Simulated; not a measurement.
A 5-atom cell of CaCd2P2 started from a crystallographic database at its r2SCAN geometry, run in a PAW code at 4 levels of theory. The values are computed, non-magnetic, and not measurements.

The PBE+SOC input:
```yaml
crystal:
  lattice:
    - [4.2883000833, 0.0, 0.0]
    - [-2.1441500417, 3.7137768112, 0.0]
    - [0.0, 0.0, 7.0413065261]
  atoms:
    - { symbol: Ca, position: [0.0, 0.0, 0.0] }
    - { symbol: Cd, position: [0.3333333333, 0.6666666667, 0.6382130194] }
    - { symbol: Cd, position: [0.6666666667, 0.3333333333, 0.3617869806] }
    - { symbol: P, position: [0.3333333333, 0.6666666667, 0.2408415278] }
    - { symbol: P, position: [0.6666666667, 0.3333333333, 0.7591584722] }
kpoints:
  mp_grid: { grid: [12, 12, 4] }
  band_path:
    path:
      - [0.0, 0.0, 0.0]
      - [0.5, 0.0, 0.0]
      - [0.3333333333, 0.3333333333, 0.0]
      - [0.0, 0.0, 0.5]
      - [0.5, 0.0, 0.5]
      - [0.3333333333, 0.3333333333, 0.5]
    npoints: 1
hamiltonian:
  xc: pbe
scf:
  occupations: { method: fermi_dirac, width: 0.02 }
  n_extra_bands: 10
magnetization:
  noncollinear: true
  spin_orbit: true
output:
  forces: true
  stress: true
  eigenvalues: true
  write_density: true
  write_potential: true
  elf: true
  volumetric_format: npy
```

Main results, then, where recorded, the levels near the gap in eV from the Fermi energy (columns number the bands from 0), one row a point of the path (Γ, M, K, A, L, H):
```
Crystal: 5 atoms, lattice volume = 112.138 Å³
Symmetry: 12 space group operations + 12 with time reversal
Magnetic group: BNS 164.86 (UNI 1316)
```
```
Basis set: ecut = 420 eV, 2189 PW (Γ)
k-points: 69 of 576
SCF 1 converged in 9 iterations: F = -19845.513148 eV  dr2 = 8.97e-8
Free energy (F): -19845.513148 eV
Fermi energy:    10.073114 eV
--- Forces (eV/Å), atoms counted from 1 ---
  atom   1  Ca      0.00000      0.00000      0.00000
  atom   2  Cd      0.00000      0.00000      0.02200
  atom   3  Cd      0.00000      0.00000    -0.02200
  atom   4  P       0.00000      0.00000    -0.10657
  atom   5  P       0.00000      0.00000      0.10657
--- Stress (GPa, compression-positive) ---
        1.009011       0.000000       0.000000
        0.000000       1.009011       0.000000
        0.000000       0.000000       0.818303
  P = ⅓ Tr σ = 0.9454 GPa (9.454 kbar)
```
```tsv
band_54	band_55	band_56	band_57	band_58	band_59	band_60	band_61	band_62	band_63	band_64	band_65
-0.541	-0.541	-0.454	-0.454	-0.427	-0.427	0.422	0.422	0.681	0.681	2.024	2.024
-2.577	-2.577	-2.453	-2.453	-1.729	-1.729	0.816	0.816	2.111	2.111	2.448	2.448
-2.713	-2.713	-2.706	-2.706	-2.385	-2.385	2.226	2.226	2.450	2.450	2.463	2.463
-1.253	-1.253	-1.023	-1.023	-0.972	-0.972	0.674	0.674	1.418	1.418	2.344	2.344
-2.646	-2.646	-1.604	-1.604	-1.421	-1.421	1.100	1.100	1.558	1.558	1.632	1.632
-3.075	-3.075	-1.954	-1.954	-1.939	-1.939	1.757	1.757	1.761	1.761	3.159	3.159
```

With PBE+SOC the gap is 0.85 eV and direct, at Γ.

Question: In the first input these blocks are replaced (the band path and keys that only write files left aside):
```yaml
kpoints:
  mp_grid: { grid: [6, 6, 2] }
hamiltonian:
  xc: hse06
scf:
  occupations: { method: fixed }
  n_extra_bands: 5
```
(magnetization left out)
What comes out?

Answer:
```
Basis set: ecut = 420 eV, 2189 PW (Γ)
k-points: 14 of 72
SCF 1 stopped early in 4 iterations: F = -19840.070768 eV  dr2 = 7.17e-5
Exchange kernel: α = 0.2500, screened, ω = 0.2079 Å⁻¹, Wigner–Seitz truncation, v(0) = 1037.0702 eV·Å³, q-mesh 6×6×2
SCF 2 stopped early in 7 iterations: F = -19849.462396 eV  dr2 = 4.91e-6
hybrid outer 1: dexx = +2.259e-2 eV, tail = 5.96e-5 eV
SCF 3 converged in 6 iterations: F = -19849.462479 eV  dr2 = 2.15e-10
hybrid outer 2: dexx = +1.300e-6 eV, tail = 4.48e-8 eV, Δε = 2.34e-3 eV, ΔF = 7.42e-3 eV/Å
SCF 4 converged in 2 iterations: F = -19849.462480 eV  dr2 = 1.82e-10
hybrid outer 3: dexx = +8.473e-10 eV, tail = 4.06e-10 eV, Δε = 1.69e-4 eV, ΔF = 3.25e-5 eV/Å
Free energy (F): -19849.462480 eV
Fermi energy:    9.267282 eV
--- Forces (eV/Å), atoms counted from 1 ---
  atom   1  Ca      0.00000      0.00000      0.00000
  atom   2  Cd      0.00000      0.00000      0.00593
  atom   3  Cd      0.00000      0.00000    -0.00593
  atom   4  P       0.00000      0.00000      0.02398
  atom   5  P       0.00000      0.00000    -0.02398
--- Stress (GPa, compression-positive) ---
        0.160197       0.000000       0.000000
        0.000000       0.160197       0.000000
        0.000000       0.000000       0.128884
  P = ⅓ Tr σ = 0.1498 GPa (1.498 kbar)
```
```tsv
band_27	band_28	band_29	band_30	band_31	band_32
-0.052	0.000	0.000	1.599	1.846	3.363
-2.344	-2.149	-1.385	1.916	3.307	3.703
-2.482	-2.482	-2.176	3.314	3.869	3.869
-0.852	-0.618	-0.618	1.917	2.579	3.741
-2.402	-1.301	-1.092	2.261	2.670	2.765
-2.921	-1.624	-1.624	2.953	2.953	4.660
```
HSE06 gives a direct gap of 1.60 eV at Γ. The mean stress, +0.1 GPa, is small, and the program warns that its thresholds are loose for a hybrid's stress.

DDH-PBE0. Against the first input these blocks differ (the band path and keys that only write files left aside):
```yaml
crystal:
  host: atoms
kpoints:
  mp_grid: { grid: [6, 6, 2] }
hamiltonian:
  xc:
    exchange: pbe
    correlation: pbe
    exx: { coeff: inverse_dielectric }
scf:
  occupations: { method: fixed }
  n_extra_bands: 5
```
(magnetization left out)

```
ε∞ on k-mesh 6×6×4 of a primitive cell: xx 11.7652, yy 11.7652, zz 11.2409; 3/Tr ε∞, of that cell with its empty space = 0.08627792223130554
Basis set: ecut = 420 eV, 2189 PW (Γ)
k-points: 14 of 72
SCF 1 stopped early in 4 iterations: F = -19840.073842 eV  dr2 = 6.18e-5
Exchange kernel: α = 0.0863, full range, Wigner–Seitz truncation, v(0) = 13462.7305 eV·Å³, q-mesh 6×6×2
SCF 2 converged in 8 iterations: F = -19843.029754 eV  dr2 = 3.46e-8
hybrid outer 1: dexx = +1.576e-3 eV, tail = 1.04e-6 eV
SCF 3 converged in 2 iterations: F = -19843.029763 eV  dr2 = 1.99e-9
hybrid outer 2: dexx = +4.967e-9 eV, tail = 4.74e-9 eV, Δε = 3.56e-4 eV, ΔF = 2.45e-4 eV/Å
Free energy (F): -19843.029763 eV
Fermi energy:    9.406428 eV
--- Forces (eV/Å), atoms counted from 1 ---
  atom   1  Ca      0.00000      0.00000      0.00000
  atom   2  Cd      0.00000      0.00000      0.00942
  atom   3  Cd      0.00000      0.00000    -0.00942
  atom   4  P       0.00000      0.00000    -0.06411
  atom   5  P       0.00000      0.00000      0.06411
--- Stress (GPa, compression-positive) ---
        0.659733       0.000000       0.000000
        0.000000       0.659733       0.000000
        0.000000       0.000000       0.564677
  P = ⅓ Tr σ = 0.6280 GPa (6.280 kbar)
```
```tsv
band_27	band_28	band_29	band_30	band_31	band_32
-0.076	0.000	0.000	1.310	1.568	3.010
-2.228	-2.083	-1.339	1.694	3.029	3.393
-2.368	-2.368	-2.052	3.108	3.455	3.455
-0.845	-0.581	-0.581	1.592	2.315	3.351
-2.305	-1.223	-1.031	2.002	2.476	2.491
-2.769	-1.564	-1.564	2.677	2.677	4.196
```

The DDH-PBE0 gap is direct at Γ: 1.31 eV. The mean pressure at these positions is +0.6 GPa, compression counted positive. The stress of a hybrid is loosely converged here.

PBE0. Against the first input these blocks differ (the band path and keys that only write files left aside):
```yaml
kpoints:
  mp_grid: { grid: [6, 6, 2] }
hamiltonian:
  xc: pbe0
scf:
  occupations: { method: fixed }
  n_extra_bands: 5
```
(magnetization left out)

```
Basis set: ecut = 420 eV, 2189 PW (Γ)
k-points: 14 of 72
SCF 1 stopped early in 4 iterations: F = -19840.071224 eV  dr2 = 7.16e-5
Exchange kernel: α = 0.2500, full range, Wigner–Seitz truncation, v(0) = 13462.7305 eV·Å³, q-mesh 6×6×2
SCF 2 stopped early in 7 iterations: F = -19848.750811 eV  dr2 = 7.37e-6
hybrid outer 1: dexx = +3.444e-2 eV, tail = 7.87e-5 eV
SCF 3 converged in 7 iterations: F = -19848.751075 eV  dr2 = 1.08e-9
hybrid outer 2: dexx = +4.632e-6 eV, tail = 6.93e-8 eV, Δε = 2.99e-3 eV, ΔF = 8.41e-3 eV/Å
SCF 4 converged in 2 iterations: F = -19848.751076 eV  dr2 = 2.56e-10
hybrid outer 3: dexx = +1.125e-9 eV, tail = 5.65e-10 eV, Δε = 1.87e-4 eV, ΔF = 6.80e-5 eV/Å
Free energy (F): -19848.751076 eV
Fermi energy:    8.947550 eV
--- Forces (eV/Å), atoms counted from 1 ---
  atom   1  Ca      0.00000      0.00000      0.00000
  atom   2  Cd      0.00000      0.00000    -0.00077
  atom   3  Cd      0.00000      0.00000      0.00077
  atom   4  P       0.00000      0.00000      0.03429
  atom   5  P       0.00000      0.00000    -0.03429
--- Stress (GPa, compression-positive) ---
       -0.003155       0.000000       0.000000
        0.000000      -0.003155       0.000000
        0.000000       0.000000      -0.029717
  P = ⅓ Tr σ = -0.0120 GPa (-0.120 kbar)
```
```tsv
band_27	band_28	band_29	band_30	band_31	band_32
-0.060	0.000	0.000	2.216	2.477	4.031
-2.397	-2.209	-1.429	2.562	3.968	4.374
-2.548	-2.548	-2.243	3.964	4.552	4.552
-0.882	-0.634	-0.634	2.554	3.214	4.409
-2.461	-1.338	-1.126	2.906	3.310	3.423
-3.003	-1.671	-1.671	3.612	3.612	5.347
```

With PBE0 the gap is 2.22 eV and direct, at Γ. The mean stress, 0.0 GPa, is small, and the program warns that its thresholds are loose for a hybrid's stress.

Small level splittings and stresses of the hybrids carry the error of their coarser meshes.

Totals of different functionals, or with and without spin-orbit coupling, can't be compared.

Only the levels marked +SOC include spin-orbit coupling.

The meshes of the hybrids are coarse, so their gaps aren't converged to the digits shown.

Run times: 8 timed runs behind this (inputs of 5 atoms) needed 6.9 s to 6.1 min of wall time each (median 56 s), on 2 threads of AMD EPYC 7R13 (Zen 3), plus one NVIDIA H100 GPU for 4 of the runs. For example: PBE band structure, 6.9 s on 2 threads; PBE relaxation, 7.9 s on 2 threads; r2SCAN relaxation, 20 s on 2 threads; PBE0 single point, 42 s on one NVIDIA H100 GPU, with 2 threads; HSE06 single point, 92 s on one NVIDIA H100 GPU, with 2 threads. This isn't a like-for-like benchmark. The machines were shared with other jobs. The program was a development build.
